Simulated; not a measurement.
Here is a calculation.

Contents of input.yaml:

```yaml
crystal:
  lattice:
    - [2.865, 0.0, 0.0]
    - [0.0, 4.645, 0.0]
    - [0.0, 0.0, 4.045]
  atoms:
    - { symbol: Ru, position: [0.5, 0.5, 0.1508] }
    - { symbol: Ru, position: [0.0, 0.0, 0.8492] }
    - { symbol: B, position: [0.5, 0.691, 0.639] }
    - { symbol: B, position: [0.5, 0.309, 0.639] }
    - { symbol: B, position: [0.0, 0.191, 0.361] }
    - { symbol: B, position: [0.0, 0.809, 0.361] }
hamiltonian:
  xc: lda
  pseudopotentials: { kind: paw }
kpoints:
  mp_grid: { grid: [9, 6, 7] }
  band_path:
    path:
      - [[0.0, 0.0, 0.0], [-0.5, 0.0, 0.0], [-0.5, 0.0, -0.5], [0.0, 0.0, -0.5], [0.0, 0.0, 0.0], [0.0, -0.5, 0.0], [-0.5, -0.5, 0.0], [-0.5, -0.5, -0.5], [0.0, -0.5, -0.5], [0.0, -0.5, 0.0]]
      - [[0.0, 0.0, -0.5], [0.0, -0.5, -0.5]]
      - [[-0.5, -0.5, 0.0], [-0.5, 0.0, 0.0]]
      - [[-0.5, 0.0, -0.5], [-0.5, -0.5, -0.5]]
    npoints: 14
scf:
  occupations: { method: fermi_dirac, width: 0.05 }
  n_extra_bands: 15
output:
  forces: true
  stress: true
  eigenvalues: true
  fatbands: true
```

Potentials or basis: built-in PAW.

Run with:

```sh
$ dft run input.yaml --threads 2 --pin off --max-ram 5632MiB --backend cpu --events-out ev --progress --plain --runs-dir out
```

Question: What does it give for the largest force?

Answer: 0.460 eV/Å.

Question: Estimate the band gap on the k mesh.

Answer: None (metal or under the smearing width).

Forces on the atoms (eV/Å):
```
Ru   0.000  0.000  0.451
Ru   0.000  0.000 -0.451
B    0.000  0.439 -0.136
B    0.000 -0.439 -0.136
B    0.000  0.439  0.136
B    0.000 -0.439  0.136
```

Caveat: the PAW data sets come from PBE, with cores solved anew for the run's functional, which leaves a small shift of forces and pressure.

A run of the LDA band structure behind this (6 atoms in its input) needed 9.1 s of wall time on 2 threads of Arm Neoverse V2, with a peak memory of 0.4 GiB. The host was shared, so the time is rough. The program was a development build.
